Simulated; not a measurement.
Space group Pm-3m (No. 221). a = 4.150 Å, b = 4.150 Å, c = 4.150 Å, α = 90.00°, β = 90.00°, γ = 90.00°
| atom | site | symmetry | x | y | z |
| --- | --- | --- | --- | --- | --- |
| Sr | 1b | m-3m | 0.5000 | 0.5000 | 0.5000 |
| Hf | 1a | m-3m | 0.0000 | 0.0000 | 0.0000 |
| O | 3d | 4/mm.m | 0.5000 | 0.0000 | 0.0000 |

Equation of state of this SrHfO$_{3}$ structure (not necessarily the ground state), with shape and atoms relaxed at each volume where symmetry leaves them free. Method: DFT PBE, scalar-relativistic, plane waves, PAW.

Settings: cutoff 420 eV, Γ-centred mesh 6×6×6 on the computed 5-atom cell, Gaussian smearing of 0.02 eV; no spin polarisation.

```
V (Å³/atom) E − E(largest V) (meV/atom) P (GPa) gap on mesh (eV)
     12.582                        68.27    26.75              3.96
     13.011                         8.21    18.37              3.94
     13.440                       -31.16    11.24              3.89
     13.869                       -52.86     5.18              3.83
     14.298                       -59.65     0.01              3.77
     14.727                       -53.65    -4.39              3.71
     15.156                       -36.70    -8.14              3.65
     15.728                         0.00   -12.30              3.57
```

Q: Fit a third-order Birch–Murnaghan equation to E(V).

A: V0 = 14.30 Å³/atom, B0 = 159 GPa, B0' = 4.3.

Spin-orbit coupling is left out, which matters for the bands of heavy elements.

Symmetry holds off the tilts and polar distortions that many cubic perovskites undergo.

Wall-clock times with 5 atoms in the input, where recorded: PBE single point (7 runs), 3.2 to 4.9 s each; PBE cell relaxation, 32 s. They ran on one thread of Intel Xeon Platinum 8259CL (Skylake/Cascade Lake). Launch command: `dft run input.yaml --threads 1 --pin off --max-ram 2560MiB --backend cpu --events-out ev --progress --plain --runs-dir out`. The times give a sense of scale, and aren't a controlled comparison. The hosts were shared with other jobs. The program was a development build.
